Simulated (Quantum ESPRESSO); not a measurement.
# InNi3N (Pm-3m) in Quantum ESPRESSO: single point with PBE

Aim: the single point of InNi3N with PBE.

Everything below comes from runs of Quantum ESPRESSO 7.5. Logs are shortened: lines on timing, memory, paths and dates and some standing lists are left out, and cuts for length are marked.

**1. The crystal as given**

It takes space group Pm-3m (No. 221, cubic). The conventional cell has a = 3.840 Å, b = 3.840 Å, c = 3.840 Å, α = 90.00°, β = 90.00°, γ = 90.00°. In (site symmetry m-3m) is surrounded by 12 Ni at 2.72 Å. Ni (site symmetry 4/mmm) is surrounded by 2 N at 1.92 Å. N (site symmetry m-3m) is surrounded by 6 Ni at 1.92 Å.

The cell comes from a database or a generator and needn't be the stable form of this composition.

**2. Single point, PBE, collinear spin, ferromagnetic start**

The input, pw.in:

```
&CONTROL
  calculation = 'scf'
  prefix = 'pwscf'
  outdir = './tmp'
  pseudo_dir = './pseudo'
  tprnfor = .true.
  tstress = .true.
  disk_io = 'nowf'
/
&SYSTEM
  ibrav = 0
  nat = 5
  ntyp = 3
  ecutwfc = 60
  ecutrho = 480
  nbnd = 51
  occupations = 'smearing'
  smearing = 'fd'
  degauss = 0.00367493
  nspin = 2
  starting_magnetization(1) = 0
  starting_magnetization(2) = 0.1389
  starting_magnetization(3) = 0
/
&ELECTRONS
  conv_thr = 1d-09
  electron_maxstep = 120
  mixing_beta = 0.3
/
ATOMIC_SPECIES
In   114.8180 In.pbe-dn-rrkjus_psl.0.2.2.UPF
Ni    58.6934 ni_pbe_v1.4.uspp.F.UPF
N     14.0070 N.pbe-n-radius_5.UPF
CELL_PARAMETERS angstrom
   3.8398557100    0.0000000000    0.0000000000
   0.0000000000    3.8398557100    0.0000000000
   0.0000000000    0.0000000000    3.8398557100
ATOMIC_POSITIONS crystal
In     0.0000000000    0.0000000000    0.0000000000
Ni     0.0000000000    0.5000000000    0.5000000000
Ni     0.5000000000    0.0000000000    0.5000000000
Ni     0.5000000000    0.5000000000    0.0000000000
N      0.5000000000    0.5000000000    0.5000000000
K_POINTS automatic
7 7 7 0 0 0
```

Potentials or basis: SSSP 1.3 efficiency PBE.

Command:

```
OMP_NUM_THREADS=1 pw.x -in pw.in > pw.out
```

pw.out:

```text
This program is part of the open-source Quantum ESPRESSO suite
     for quantum simulation of materials; please cite
         "P. Giannozzi et al., J. Phys.:Condens. Matter 21 395502 (2009);
         "P. Giannozzi et al., J. Phys.:Condens. Matter 29 465901 (2017);
         "P. Giannozzi et al., J. Chem. Phys. 152 154105 (2020);
     in publications or presentations arising from this work. More details at

     file In.pbe-dn-rrkjus_psl.0.2.2.UPF: wavefunction(s)  5S renormalized
     Message from routine setup:
     using ibrav=0 with symmetry is DISCOURAGED, use correct ibrav instead

     G-vector sticks info
     --------------------
     sticks:   dense  smooth     PW     G-vecs:    dense   smooth      PW
     Sum        2017    1005    293                67715    23871    3791

     Using Slab Decomposition

     bravais-lattice index     =            0
     lattice parameter (alat)  =       7.2563  a.u.
     unit-cell volume          =     382.0686 (a.u.)^3
     number of atoms/cell      =            5
     number of atomic types    =            3
     number of electrons       =        72.00
     number of Kohn-Sham states=           51
     kinetic-energy cutoff     =      60.0000  Ry
     charge density cutoff     =     480.0000  Ry
     scf convergence threshold =      1.0E-09
     mixing beta               =       0.3000
     number of iterations used =            8  plain     mixing
     Exchange-correlation= PBE
                           (   1   4   3   4   0   0   0)

     celldm(1)=   7.256276  celldm(2)=   0.000000  celldm(3)=   0.000000
     celldm(4)=   0.000000  celldm(5)=   0.000000  celldm(6)=   0.000000

     crystal axes: (cart. coord. in units of alat)
               a(1) = (   1.000000   0.000000   0.000000 )
               a(2) = (   0.000000   1.000000   0.000000 )
               a(3) = (   0.000000   0.000000   1.000000 )

     reciprocal axes: (cart. coord. in units 2 pi/alat)
               b(1) = (  1.000000  0.000000  0.000000 )
               b(2) = (  0.000000  1.000000  0.000000 )
               b(3) = (  0.000000  0.000000  1.000000 )

     PseudoPot. # 1 for In read from file:
     In.pbe-dn-rrkjus_psl.0.2.2.UPF
     Pseudo is Ultrasoft + core correction, Zval = 13.0
     Generated using "atomic" code by A. Dal Corso  v.5.0.99 svn rev. 10869
     Using radial grid of 1241 points,  6 beta functions with:
                l(1) =   0
                l(2) =   0
                l(3) =   1
                l(4) =   1
                l(5) =   2
                l(6) =   2
     Q(r) pseudized with 0 coefficients

     PseudoPot. # 2 for Ni read from file:
     ni_pbe_v1.4.uspp.F.UPF
     Pseudo is Ultrasoft + core correction, Zval = 18.0
     Generated by new atomic code, or converted to UPF format
     Using radial grid of  865 points,  6 beta functions with:
[... 64 lines left out ...]

     Dense  grid:    67715 G-vectors     FFT dimensions: (  54,  54,  54)

     Smooth grid:    23871 G-vectors     FFT dimensions: (  36,  36,  36)

     Check: negative core charge=   -0.000006
     Generating pointlists ...
     new r_m :   0.2917 (alat units)  2.1165 (a.u.) for type    1
     new r_m :   0.2063 (alat units)  1.4966 (a.u.) for type    2
     new r_m :   0.2063 (alat units)  1.4966 (a.u.) for type    3

     Initial potential from superposition of free atoms

     starting charge      65.9963, renormalised to      72.0000
     Starting wfcs are   52 randomized atomic wfcs

     Self-consistent Calculation

     iteration #  1     ecut=    60.00 Ry     beta= 0.30
     Davidson diagonalization with overlap
     ethr =  1.00E-02,  avg # of iterations =  6.4

     total energy              =   -1167.38237357 Ry
     estimated scf accuracy    <      96.61345874 Ry
[... 144 lines left out ...]
     iteration # 16     ecut=    60.00 Ry     beta= 0.30
     Davidson diagonalization with overlap
     ethr =  2.05E-11,  avg # of iterations =  3.5

     Magnetic moment per site  (integrated on atomic sphere of radius R)
     atom   1 (R=0.292)  charge= 10.8320  magn=  0.0000
     atom   2 (R=0.206)  charge= 15.3833  magn= -0.0000
     atom   3 (R=0.206)  charge= 15.3833  magn= -0.0000
     atom   4 (R=0.206)  charge= 15.3833  magn= -0.0000
     atom   5 (R=0.206)  charge=  4.1464  magn=  0.0001

     End of self-consistent calculation

 ------ SPIN UP ------------

          k = 0.0000 0.0000 0.0000 (  2969 PWs)   bands (ev):

   -86.3274 -86.3167 -86.3167 -47.0732 -47.0732 -47.0732 -46.5917 -46.5917
   -46.5917 -46.5854 -46.5854 -46.5854  -0.1296   2.0353   2.0353   2.1329
     2.1329   2.1329   8.0236  11.7801  11.7801  11.7801  13.6926  13.6926
    13.6926  13.9741  13.9741  15.3277  15.3277  15.5086  15.5086  15.5086
    16.1901  16.1901  16.1901  16.3143  17.9360  19.3972  19.3972  19.3972
    22.0273  22.0273  26.0316  27.2508  27.2508  27.2508  31.3424  31.3424
    31.3425  31.8745  31.8745
[... 183 lines left out ...]
   -86.3206 -86.3201 -86.3201 -47.1248 -47.0449 -47.0449 -46.6134 -46.6131
   -46.6131 -46.5666 -46.5666 -46.5663   1.1654   2.0377   2.0377   2.0719
     2.2414   2.2414   9.2969   9.3512   9.3512  10.8919  13.7314  14.0189
    14.0189  14.7333  14.7333  14.7715  14.7715  14.8396  14.9167  15.7609
    15.7609  16.1747  16.3040  16.3040  17.7603  17.7603  17.8590  18.8915
    23.7094  24.3507  24.3507  26.9664  32.6131  32.6131  33.1788  33.3014
    33.3014  33.7048  33.7143

 ------ SPIN DOWN ----------

          k = 0.0000 0.0000 0.0000 (  2969 PWs)   bands (ev):

   -86.3273 -86.3167 -86.3167 -47.0732 -47.0732 -47.0732 -46.5917 -46.5917
   -46.5917 -46.5854 -46.5854 -46.5854  -0.1295   2.0353   2.0353   2.1329
     2.1329   2.1329   8.0237  11.7803  11.7803  11.7803  13.6927  13.6927
    13.6927  13.9742  13.9742  15.3276  15.3276  15.5086  15.5086  15.5086
    16.1901  16.1901  16.1901  16.3143  17.9360  19.3973  19.3973  19.3973
    22.0273  22.0273  26.0316  27.2509  27.2509  27.2509  31.3425  31.3425
    31.3425  31.8747  31.8747
[... 183 lines left out ...]
   -86.3206 -86.3201 -86.3201 -47.1248 -47.0449 -47.0449 -46.6134 -46.6131
   -46.6131 -46.5666 -46.5666 -46.5662   1.1656   2.0377   2.0377   2.0719
     2.2414   2.2414   9.2970   9.3513   9.3513  10.8920  13.7315  14.0190
    14.0190  14.7333  14.7333  14.7715  14.7715  14.8396  14.9168  15.7610
    15.7610  16.1748  16.3040  16.3040  17.7604  17.7604  17.8591  18.8916
    23.7096  24.3508  24.3508  26.9665  32.6132  32.6132  33.1789  33.3015
    33.3015  33.7048  33.7144

     the Fermi energy is    17.1028 ev

!    total energy              =   -1194.89771487 Ry
     estimated scf accuracy    <          8.0E-10 Ry
     smearing contrib. (-TS)   =      -0.00114935 Ry
     internal energy E=F+TS    =   -1194.89656552 Ry

     The total energy is F=E-TS. E is the sum of the following terms:
     one-electron contribution =    -682.09878455 Ry
     hartree contribution      =     393.58490219 Ry
     xc contribution           =    -160.18362312 Ry
     ewald contribution        =    -746.19906005 Ry

     total magnetization       =     0.00 Bohr mag/cell
     absolute magnetization    =     0.00 Bohr mag/cell

     convergence has been achieved in  16 iterations

     Forces acting on atoms (cartesian axes, Ry/au):

     atom    1 type  1   force =     0.00000000    0.00000000    0.00000000
     atom    2 type  2   force =     0.00000000    0.00000000    0.00000000
     atom    3 type  2   force =     0.00000000    0.00000000    0.00000000
     atom    4 type  2   force =     0.00000000    0.00000000    0.00000000
     atom    5 type  3   force =     0.00000000    0.00000000    0.00000000

     Total force =     0.000000     Total SCF correction =     0.000000

     Computing stress (Cartesian axis) and pressure

          total   stress  (Ry/bohr**3)                   (kbar)     P=       56.60
   0.00038473   0.00000000   0.00000000           56.60        0.00        0.00
   0.00000000   0.00038473   0.00000000            0.00       56.60        0.00
   0.00000000   0.00000000   0.00038473            0.00        0.00       56.60

=------------------------------------------------------------------------------=
   JOB DONE.
=------------------------------------------------------------------------------=
```

Wall time 7 min (1 thread of AMD EPYC, shared host); peak memory 0.38 GiB.

Results:

```
Free energy                                           : -16257.4116 eV
Pressure                                              : 5.7 GPa
Band gap on the k mesh                                : none (metal or under the smearing width)
Net moment                                            : 0.00 μB per cell
Absolute moment                                       : 0.00 μB per cell
Valence electrons inside the program's atomic spheres : In 10.83; Ni 15.38; N 4.15
```

Levels at points of the mesh, in eV from the Fermi level:
Spin up:
| k point | band 33 | band 34 | band 35 | band 36 | band 37 | band 38 | band 39 | band 40 |
| --- | --- | --- | --- | --- | --- | --- | --- | --- |
| (0.00, 0.00, 0.00) | -0.91 | -0.91 | -0.91 | -0.79 | 0.83 | 2.29 | 2.29 | 2.29 |
Spin down:
| k point | band 34 | band 35 | band 36 | band 37 | band 38 | band 39 |
| --- | --- | --- | --- | --- | --- | --- |
| (0.00, 0.00, 0.00) | -0.91 | -0.91 | -0.79 | 0.83 | 2.29 | 2.29 |

Caveat: the starting moments collapsed, and a magnetic state may lie lower. With open d or f shells a metallic result of PBE can be an artefact of self-interaction; +U or a hybrid may open a gap.
